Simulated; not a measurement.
**TiPd: all-electron results**

```xyz
2
Lattice="3.1758 0.0000 0.0000 0.0000 3.1758 0.0000 0.0000 0.0000 3.1758" Properties=species:S:1:pos:R:3 pbc="T T T"
Ti    1.5879    1.5879    1.5879
Pd    0.0000    0.0000    0.0000
```

Atoms are numbered in the order listed.

Structure from Materials Project entry mp-11546 (possibly hypothetical), not relaxed further.

Spin polarisation is left out, and whether a magnetic state lies lower isn't shown here.

All numbers are computed: DFT, LDA, all-electron LAPW, scalar-relativistic; DFT, LDA, PAW with the program's default frozen-core files, scalar-relativistic.

For LAPW: a Γ-centred 13×13×13 k mesh, Fermi–Dirac smearing of 0.05 eV, basis error target 0.5 meV/atom, no spin polarisation. PAW takes a cutoff of 420 eV at this cell (files made with PBE, cores remade for this functional). The runs share mesh, smearing and spin set-up. Values come from LAPW unless marked.

| Item | Value |
| --- | --- |
| Density of states at the Fermi level (0.2 eV bin) | 3.23 states/eV per cell |
| Pressure at this cell | -11.04 GPa |
| Volume per atom | 16.02 Å³ |

Task: Give the computed value. Bader charges (from the PAW run).

Result: Ti1 +1.26, Pd2 -1.26 e.

Task: Predict this quantity. Band gap.

Result: none: bands cross the Fermi level, a metal.

Task: Give the computed value. Löwdin charges (with 0.56 e of the cell spilling out of the atomic basis, so their sizes and signs hang on that basis).

Result: Ti1 -0.22, Pd2 0.78 e.

Timing: of two timed runs behind this (inputs of 2 atoms), the shorter needed 15 s of wall time and the longer 37 s, on one thread of Arm Neoverse V1. Launch command: `dft run input.yaml --threads 1 --pin off --max-ram 2048MiB --backend cpu --events-out ev --progress --plain --runs-dir out`. The hosts were shared, so the times are rough. The program was a development build.
